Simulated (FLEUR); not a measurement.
# AgI (Fm-3m) in FLEUR: settings compared

Aim: see how the results for AgI move with the level of theory and the settings. Levels: PBE, PBE+U. Tasks: band structure, equation of state.

Everything below comes from runs of FLEUR MaX-R8.1 (patched build s14). Logs are shortened: lines on timing, memory, paths and dates and some standing lists are left out, and cuts for length are marked.

### 1 The structure

It takes space group Fm-3m (No. 225, cubic). Conventional cell: a = 6.169 Å, b = 6.169 Å, c = 6.169 Å, α = 90.00°, β = 90.00°, γ = 90.00°. Around I (site symmetry m-3m) lie 6 Ag at 3.08 Å. Ag (site symmetry m-3m) has 6 I at 3.08 Å as nearest neighbours.

Measurements of this composition are mostly on another form, of space group No. 229.

### 2 Band structure, PBE

The input, inp.xml:

```xml
<?xml version="1.0" encoding="UTF-8" standalone="no"?>
<fleurInput fleurInputVersion="0.39">
   <comment>
      AgI                                                                                                 
   </comment>
   <calculationSetup>
      <cutoffs Kmax="3.5" Gmax="17.5" GmaxXC="17.5" numbands="0"/>
      <scfLoop itmax="60" minDistance="0.00001" maxIterBroyd="15" imix="Anderson" alpha="0.05" precondParam="0.0" spinf="2.0"/>
      <coreElectrons ctail="T" frcor="F" kcrel="0" coretail_lmax="0"/>
      <xcFunctional name="pbe" relativisticCorrections="F"/>
      <magnetism jspins="1"/>
      <soc l_soc="F" theta="0.0" phi="0.0" spav="F"/>
      <expertModes spex="0" secvar="F"/>
      <geometryOptimization l_f="F" forcealpha="1.0" forcemix="BFGS" epsdisp="0.00001" epsforce="0.00001"/>
      <ldaU l_linMix="F" mixParam="0.05" spinf="1.0"/>
   </calculationSetup>
   <cell>
      <bzIntegration valenceElectrons="42.0" mode="hist" fermiSmearingEnergy="0.00183747">
         <kPointListSelection listName="default-1"/>
         <!-- k-points included here -->
         <xi:include xmlns:xi="http://www.w3.org/2001/XInclude" href="kpts.xml"> </xi:include>
      </bzIntegration>
      <!-- symmetry operations included here -->
      <xi:include xmlns:xi="http://www.w3.org/2001/XInclude" href="sym.xml"> </xi:include>
      <bulkLattice scale="1.0">
         <bravaisMatrix>
            <row-1>    0.0000000000000000     5.8288602313286990     5.8288602313286990</row-1>
[... 31 lines left out ...]
         <energyParameters s="5" p="5" d="4" f="4"/>
         <lo type="SCLO" l="0" n="4" eDeriv="0"/>
         <lo type="SCLO" l="1" n="4" eDeriv="0"/>
         <lo type="SCLO" l="1" n="4" eDeriv="1"/>
         <lo type="SCLO" l="2" n="4" eDeriv="2"/>
         <lo type="SCLO" l="3" n="4" eDeriv="2"/>
      </species>
   </atomSpecies>
   <atomGroups>
      <atomGroup species="Iodine (I)">
         <relPos label="                   1">1.000/2.000 1.000/2.000 1.000/2.000</relPos>
         <force calculate="T" relaxXYZ="TTT"/>
      </atomGroup>
      <atomGroup species="Silver (Ag)">
         <relPos label="                   2">.0000000000 .0000000000 .0000000000</relPos>
         <force calculate="T" relaxXYZ="TTT"/>
      </atomGroup>
   </atomGroups>
   <output dos="F" band="F" slice="F">
      <checks vchk="F" cdinf="F"/>
      <bandDOS minEnergy="-.5*Htr" maxEnergy="0.5*Htr" sigma="0.015" storeEVData="T"/>
      <vacuumDOS vacdos="F" integ="F" star="F" nstars="0" locx1="0.0" locy1="0.0" locx2="0.0" locy2="0.0" nstm="0" tworkf="0.0"/>
      <unfoldingBand unfoldBand="F" supercellX="1" supercellY="1" supercellZ="1"/>
      <plotting iplot="0" polar="F">
         <plot TwoD="T" vec1="  1.0  0.0  0.0" vec2="  0.0  1.0  0.0" vec3="  0.0  0.0  1.0" zero="  0.0  0.0  0.0" file="plot"/>
      </plotting>
      <chargeDensitySlicing numkpt="0" minEigenval="0.0" maxEigenval="0.0" nnne="0" pallst="F"/>
      <specialOutput eonly="F"/>
      <magneticCircularDichroism mcd="F" energyLo="-10.0" energyUp="0.0"/>
   </output>
  <!-- We include the file relax.xml here to enable relaxations (see documentation) -->
  <xi:include xmlns:xi="http://www.w3.org/2001/XInclude" href="relax.xml"> <xi:fallback/> </xi:include>
</fleurInput>
```

The input, crystal.txt:

```
AgI
&input cartesian=F /
0.0000000000  3.0845000000  3.0845000000
3.0845000000  0.0000000000  3.0845000000
3.0845000000  3.0845000000  0.0000000000
1.8897261246
1.0 1.0 1.0

2
53 0.5000000000  0.5000000000  0.5000000000
47 0.0000000000  0.0000000000  0.0000000000

&kpt div1=8 div2=8 div3=8 gamma=T /
```

The input, inp.xml (bands):

```
<?xml version="1.0" encoding="UTF-8" standalone="no"?>
<fleurInput fleurInputVersion="0.39">
   <comment>
      AgI                                                                                                 
   </comment>
   <calculationSetup>
      <cutoffs Kmax="3.5" Gmax="17.5" GmaxXC="17.5" numbands="0"/>
      <scfLoop itmax="60" minDistance="0.00001" maxIterBroyd="15" imix="Anderson" alpha="0.05" precondParam="0.0" spinf="2.0"/>
      <coreElectrons ctail="T" frcor="F" kcrel="0" coretail_lmax="0"/>
      <xcFunctional name="pbe" relativisticCorrections="F"/>
      <magnetism jspins="1"/>
      <soc l_soc="F" theta="0.0" phi="0.0" spav="F"/>
      <expertModes spex="0" secvar="F"/>
      <geometryOptimization l_f="F" forcealpha="1.0" forcemix="BFGS" epsdisp="0.00001" epsforce="0.00001"/>
      <ldaU l_linMix="F" mixParam="0.05" spinf="1.0"/>
   </calculationSetup>
   <cell>
      <bzIntegration valenceElectrons="42.0" mode="hist" fermiSmearingEnergy="0.00183747">
         <kPointListSelection listName="path-1"/>
         <!-- k-points included here -->
         <xi:include xmlns:xi="http://www.w3.org/2001/XInclude" href="kpts.xml"> </xi:include>
      </bzIntegration>
      <!-- symmetry operations included here -->
      <xi:include xmlns:xi="http://www.w3.org/2001/XInclude" href="sym.xml"> </xi:include>
      <bulkLattice scale="1.0">
         <bravaisMatrix>
            <row-1>    0.0000000000000000     5.8288602313286990     5.8288602313286990</row-1>
[... 29 lines left out ...]
            <stateOccupation state="(5s1/2)" spinUp="0.500000" spinDown="0.500000"/>
         </electronConfig>
         <energyParameters s="5" p="5" d="4" f="4"/>
         <lo type="SCLO" l="0" n="4" eDeriv="0"/>
         <lo type="SCLO" l="1" n="4" eDeriv="0"/>
         <lo type="SCLO" l="1" n="4" eDeriv="1"/>
         <lo type="SCLO" l="2" n="4" eDeriv="2"/>
         <lo type="SCLO" l="3" n="4" eDeriv="2"/>
      </species>
   </atomSpecies>
   <atomGroups>
      <atomGroup species="Iodine (I)">
         <relPos label="                   1">1.000/2.000 1.000/2.000 1.000/2.000</relPos>
         <force calculate="T" relaxXYZ="TTT"/>
      </atomGroup>
      <atomGroup species="Silver (Ag)">
         <relPos label="                   2">.0000000000 .0000000000 .0000000000</relPos>
         <force calculate="T" relaxXYZ="TTT"/>
      </atomGroup>
   </atomGroups>
   <output dos="F" band="T" slice="F">
      <checks vchk="F" cdinf="F"/>
      <bandDOS minEnergy="-.5*Htr" maxEnergy="0.5*Htr" sigma="0.015" storeEVData="T"/>
      <vacuumDOS vacdos="F" integ="F" star="F" nstars="0" locx1="0.0" locy1="0.0" locx2="0.0" locy2="0.0" nstm="0" tworkf="0.0"/>
      <unfoldingBand unfoldBand="F" supercellX="1" supercellY="1" supercellZ="1"/>
      <plotting iplot="0" polar="F">
         <plot TwoD="T" vec1="  1.0  0.0  0.0" vec2="  0.0  1.0  0.0" vec3="  0.0  0.0  1.0" zero="  0.0  0.0  0.0" file="plot"/>
      </plotting>
      <chargeDensitySlicing numkpt="0" minEigenval="0.0" maxEigenval="0.0" nnne="0" pallst="F"/>
      <specialOutput eonly="F"/>
      <magneticCircularDichroism mcd="F" energyLo="-10.0" energyUp="0.0"/>
   </output>
  <!-- We include the file relax.xml here to enable relaxations (see documentation) -->
  <xi:include xmlns:xi="http://www.w3.org/2001/XInclude" href="relax.xml"> <xi:fallback/> </xi:include>
</fleurInput>
```

Potentials or basis: all-electron, FLAPW.

The run is started by

```console
$ inpgen -f crystal.txt -profile veryFastHighL
$ # inp.xml edited to the form shown
$ fleur
$ fleur   # second run, on inp.xml (bands)
```

Output:

```text
Welcome to FLEUR        (www.flapw.de)
      MaX-Release 8.1          (www.max-centre.eu)

 ========== k-point set info ==========
 Selected k-point list: default-1
 k-point list type: mesh
 8 x 8 x 8
 Number of k points: 29

 ------------Calculation Setup---------------------------
 Number of OMP-threads    :            1
 Number of basis functions:          386
 Approximate size of matrices (H+S) per k-point:         0.002 GB
 --------------------------------------------------------
 Iteration:     1   Distance:       4.91030392 me/bohr^3
 Iteration:     2   Distance:       4.50992852 me/bohr^3
 Iteration:     3   Distance:       2.81897773 me/bohr^3
 Iteration:     4   Distance:       0.88852990 me/bohr^3
 Iteration:     5   Distance:       0.52854312 me/bohr^3
 Iteration:     6   Distance:       0.11538728 me/bohr^3
 Iteration:     7   Distance:       0.08247870 me/bohr^3
 Iteration:     8   Distance:       0.03066991 me/bohr^3
 Iteration:     9   Distance:       0.00314356 me/bohr^3
 Iteration:    10   Distance:       0.00334872 me/bohr^3
 Iteration:    11   Distance:       0.00034658 me/bohr^3
 Iteration:    12   Distance:       0.00022291 me/bohr^3
 Iteration:    13   Distance:       0.00005751 me/bohr^3
 Iteration:    14   Distance:       0.00000926 me/bohr^3

 ********************************************************************
 Run finished successfully
 Stop message:
   all done
 ********************************************************************
```

output (bands):

```text
Welcome to FLEUR        (www.flapw.de)
      MaX-Release 8.1          (www.max-centre.eu)

 ========== k-point set info ==========
 Selected k-point list: path-1
 k-point list type: path
 Number of k points: 60

 ------------Calculation Setup---------------------------
 Number of OMP-threads    :            1
 Number of basis functions:          386
 Approximate size of matrices (H+S) per k-point:         0.002 GB
 --------------------------------------------------------
 Fermi energy correction for insulators:
 No automatic correction of the Fermi energy has been performed.

 Note: Band structure data (together with different weights) is also stored in the banddos.hdf file.
       A convenient way of extracting and plotting the data from that file is by making use of the

 ********************************************************************
 Run finished successfully
 Stop message:
   Charge density postprocessing done.
 ********************************************************************
```

out.xml (last iteration):

```text
<iteration numberForCurrentRun="   14" overallNumber="   14">
         <energyParameters units="Htr">
            <atomicEP atomType="1" spin="1" branch="5s" branchLowest="-6.25" branchHighest="0.19" value="-0.2912878773"/>
            <atomicEP atomType="1" spin="1" branch="5p" branchLowest="-4.30" branchHighest="0.86" value="0.0485987355"/>
            <atomicEP atomType="1" spin="1" branch="5d" branchLowest="-1.46" branchHighest="2.02" value="0.3154666812"/>
            <atomicEP atomType="1" spin="1" branch="4f" branchLowest="-9.99" branchHighest="1.40" value="0.4772432096"/>
            <loAtomicEP atomType="1" spin="1" branch="4p" branchLowest="-31.17" branchHighest="-4.30" value="-4.3038719920"/>
            <loAtomicEP atomType="1" spin="1" branch="4p" branchLowest="-31.17" branchHighest="-4.30" value="-4.3038719920"/>
            <loAtomicEP atomType="1" spin="1" branch="4d" branchLowest="-21.87" branchHighest="-1.46" value="-1.4670967159"/>
            <loAtomicEP atomType="1" spin="1" branch="4d" branchLowest="-21.87" branchHighest="-1.46" value="-1.4670967159"/>
            <loAtomicEP atomType="1" spin="1" branch="5s" branchLowest="-6.25" branchHighest="0.19" value="-0.2912878773"/>
            <loAtomicEP atomType="1" spin="1" branch="4f" branchLowest="-9.99" branchHighest="1.40" value="0.4772363146"/>
            <atomicEP atomType="2" spin="1" branch="5s" branchLowest="-3.15" branchHighest="1.15" value="0.1549845736"/>
            <atomicEP atomType="2" spin="1" branch="5p" branchLowest="-1.80" branchHighest="1.75" value="0.3117536506"/>
            <atomicEP atomType="2" spin="1" branch="4d" branchLowest="-12.82" branchHighest="0.17" value="0.0748430577"/>
            <atomicEP atomType="2" spin="1" branch="4f" branchLowest="-9.99" branchHighest="2.06" value="0.6239886535"/>
            <loAtomicEP atomType="2" spin="1" branch="4s" branchLowest="-24.77" branchHighest="-3.15" value="-3.1486603386"/>
            <loAtomicEP atomType="2" spin="1" branch="4p" branchLowest="-20.13" branchHighest="-1.80" value="-1.8118642689"/>
            <loAtomicEP atomType="2" spin="1" branch="4p" branchLowest="-20.13" branchHighest="-1.80" value="-1.8118642689"/>
            <loAtomicEP atomType="2" spin="1" branch="4d" branchLowest="-12.82" branchHighest="0.17" value="0.0667699176"/>
            <loAtomicEP atomType="2" spin="1" branch="4f" branchLowest="-9.99" branchHighest="2.06" value="0.6239865805"/>
         </energyParameters>
         <eigenvalues>
            <eigenvaluesAt spin="1" ikpt="1" k_x="0.00000000" k_y="0.00000000" k_z="0.00000000">
                      -4.3036017827       -4.3036017827       -4.3036017827       -3.1486597259       -1.8078543429
                      -1.8078543429       -1.8078543429       -1.4665011027       -1.4665011027       -1.4664598950
                      -1.4664598950       -1.4664598950       -0.2941192676        0.0616223852        0.0616223852
[... 45 lines left out ...]
            <state n="1" l="0" j="0.5" energy="-1210.9424497659" weight="1.0000000000"/>
            <state n="2" l="0" j="0.5" energy="-186.7200415047" weight="1.0000000000"/>
            <state n="2" l="1" j="0.5" energy="-175.1615264763" weight="1.0000000000"/>
            <state n="2" l="1" j="1.5" energy="-164.1824189434" weight="2.0000000000"/>
            <state n="3" l="0" j="0.5" energy="-37.3886328206" weight="1.0000000000"/>
            <state n="3" l="1" j="0.5" energy="-32.6109896276" weight="1.0000000000"/>
            <state n="3" l="1" j="1.5" energy="-30.5447049987" weight="2.0000000000"/>
            <state n="4" l="0" j="0.5" energy="-6.2523376078" weight="1.0000000000"/>
            <state n="3" l="2" j="1.5" energy="-22.1306411120" weight="2.0000000000"/>
            <state n="3" l="2" j="2.5" energy="-21.6961344557" weight="3.0000000000"/>
         </coreStates>
         <coreStates atomType="     2" atomicNumber=" 47" spin="1" kinEnergy="   5366.7649947537" eigValSum="  -3167.5992679966" lostElectrons=" 0.000000">
            <state n="1" l="0" j="0.5" energy="-929.9994778242" weight="1.0000000000"/>
            <state n="2" l="0" j="0.5" energy="-136.6035538199" weight="1.0000000000"/>
            <state n="2" l="1" j="0.5" energy="-126.9173876761" weight="1.0000000000"/>
            <state n="2" l="1" j="1.5" energy="-120.4739611606" weight="2.0000000000"/>
            <state n="3" l="0" j="0.5" energy="-24.7653568926" weight="1.0000000000"/>
            <state n="3" l="1" j="0.5" energy="-20.9128515559" weight="1.0000000000"/>
            <state n="3" l="1" j="1.5" energy="-19.7756842838" weight="2.0000000000"/>
            <state n="3" l="2" j="1.5" energy="-12.9577424259" weight="2.0000000000"/>
            <state n="3" l="2" j="2.5" energy="-12.7287434963" weight="3.0000000000"/>
         </coreStates>
         <allElectronCharges>
            <spinDependentCharge spin="1" total="100.0000000" interstitial="3.3247831" mtSpheres="96.6752169"/>
            <totalCharge value="99.9999999981"/>
         </allElectronCharges>
         <totalEnergy                                    value="   -12436.3080751357" units="Htr">
            <sumOfEigenvalues                            value="    -7520.3519695025">
               <coreElectrons value="-7463.3590905528"/>
               <valenceElectrons value="-56.9928789497"/>
            </sumOfEigenvalues>
            <densityCoulombPotentialIntegral value="-20196.4003883307"/>
            <densityEffectivePotentialIntegral value="-20628.5806343680"/>
            <chargeDenXCDenIntegral value="-331.1669110494"/>
            <FockExchangeEnergyValence value="0.0000000000"/>
            <FockExchangeEnergyCore value="0.0000000000"/>
            <atomTypeDependentContributions atomType="1">
               <electronNucleiInteractionDifferentMTs value="8632.2572333480"/>
               <MadelungTerm value="-27.6013432359"/>
            </atomTypeDependentContributions>
            <atomTypeDependentContributions atomType="2">
               <electronNucleiInteractionDifferentMTs value="6439.6255178420"/>
               <MadelungTerm value="-15.6855403605"/>
            </atomTypeDependentContributions>
            <tkbTimesEntropy value="0.0000006513"/>
            <freeEnergy value="-12436.3080757870"/>
            <extrapolationTo0K value="-12436.3080754613"/>
         </totalEnergy>
         <densityConvergence units="me/bohr^3">
            <chargeDensity spin="1" distance="0.0000092586"/>
         </densityConvergence>
      </iteration>
```

It took 31 s on 1 thread of AMD EPYC 9R45 (Zen 5), shared host; peak memory 0.07 GiB.

Results:

```
Free energy                                           : -338409.1825 eV
Band gap on the k mesh                                : 0.73 eV, indirect (least direct gap 2.26 eV)
Band gap along the path                               : 0.73 eV, indirect (least direct gap 2.26 eV)
Valence electrons inside the program's atomic spheres : I 20.79; Ag 17.88 (radii I 2.56, Ag 2.66 bohr)
```

Levels at the corners of the path, in eV from the valence-band top:
| point | band 17 | band 18 | band 19 | band 20 | band 21 | band 22 | band 23 | band 24 | band 25 | band 26 |
| --- | --- | --- | --- | --- | --- | --- | --- | --- | --- | --- |
| Γ | -3.06 | -3.06 | -1.28 | -1.28 | -1.28 | 0.98 | 8.21 | 8.21 | 8.21 | 9.32 |
| X | -2.78 | -2.78 | -2.63 | -2.32 | -2.32 | 0.73 | 5.66 | 9.20 | 9.81 | 9.81 |
| W | -2.78 | -2.72 | -2.47 | -2.47 | -1.86 | 3.07 | 5.98 | 7.02 | 7.02 | 11.18 |
| K | -2.91 | -2.82 | -2.53 | -2.32 | -1.23 | 2.12 | 6.07 | 7.87 | 7.98 | 9.11 |
| Γ | -3.06 | -3.06 | -1.28 | -1.28 | -1.28 | 0.98 | 8.21 | 8.21 | 8.21 | 9.32 |
| L | -2.86 | -2.86 | -2.54 | 0.00 | 0.00 | 3.43 | 5.42 | 5.42 | 5.83 | 10.50 |
| U | -2.91 | -2.82 | -2.53 | -2.32 | -1.23 | 2.12 | 6.07 | 7.87 | 7.98 | 9.11 |
| W | -2.78 | -2.72 | -2.47 | -2.47 | -1.86 | 3.07 | 5.98 | 7.02 | 7.02 | 11.18 |
| L | -2.86 | -2.86 | -2.54 | 0.00 | 0.00 | 3.43 | 5.42 | 5.42 | 5.83 | 10.50 |
| K | -2.91 | -2.82 | -2.53 | -2.32 | -1.23 | 2.12 | 6.07 | 7.87 | 7.98 | 9.11 |
| U | -2.91 | -2.82 | -2.53 | -2.32 | -1.23 | 2.12 | 6.07 | 7.87 | 7.98 | 9.11 |
| X | -2.78 | -2.78 | -2.63 | -2.32 | -2.32 | 0.73 | 5.66 | 9.20 | 9.81 | 9.81 |

Core levels (eV from the Fermi level):
| atom | levels |
| --- | --- |
| 1 I | 1s1/2 -32956.6, 2s1/2 -5086.1, 2p1/2 -4771.6, 2p3/2 -4472.8, 3s1/2 -1022.6, 3p1/2 -892.6, 3p3/2 -836.4, 4s1/2 -175.3, 3d3/2 -607.4, 3d5/2 -595.6 |
| 2 Ag | 1s1/2 -25311.8, 2s1/2 -3722.4, 2p1/2 -3458.8, 2p3/2 -3283.5, 3s1/2 -679.1, 3p1/2 -574.3, 3p3/2 -543.3, 3d3/2 -357.8, 3d5/2 -351.6 |

Caveat: spin-orbit coupling is left out, which moves the levels of the heavy elements.

(Continued in part 2 of 2.)
